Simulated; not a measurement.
Input and command of a plane-wave DFT calculation:

```yaml
crystal:
  lattice:
    - [2.7134434822, 0.0, 0.0]
    - [0.0, 2.7134434822, 0.0]
    - [0.0, 0.0, 3.2795750529]
  atoms:
    - { symbol: Zn, position: [0.5, 0.5, 0.5] }
    - { symbol: Ni, position: [0.0, 0.0, -0.0686064494] }
basis:
  ecutwfc: 420
kpoints:
  mp_grid: { grid: [22, 22, 18] }
hamiltonian:
  xc: pbe
scf:
  occupations: { method: gaussian, width: 0.15 }
output:
  forces: true
  stress: true
  eigenvalues: true
```

```bash
dft run input.yaml --threads 2 --pin off --max-ram 5120MiB --backend cpu --events-out ev --progress --plain --runs-dir out
```

Processor: Arm Neoverse N1, 2 threads, on a host shared with other jobs.

**Question.** How long does it run, and how much memory does it take?

**Answer.** About 29 s on 2 threads of Arm Neoverse N1, on a shared host, peak memory 0.65 GiB. It solves 19 bands at 780 k points (the mesh reduced by the symmetry that the task leaves, which can be less than the crystal's) with about 471 plane waves, in 6 SCF iterations.
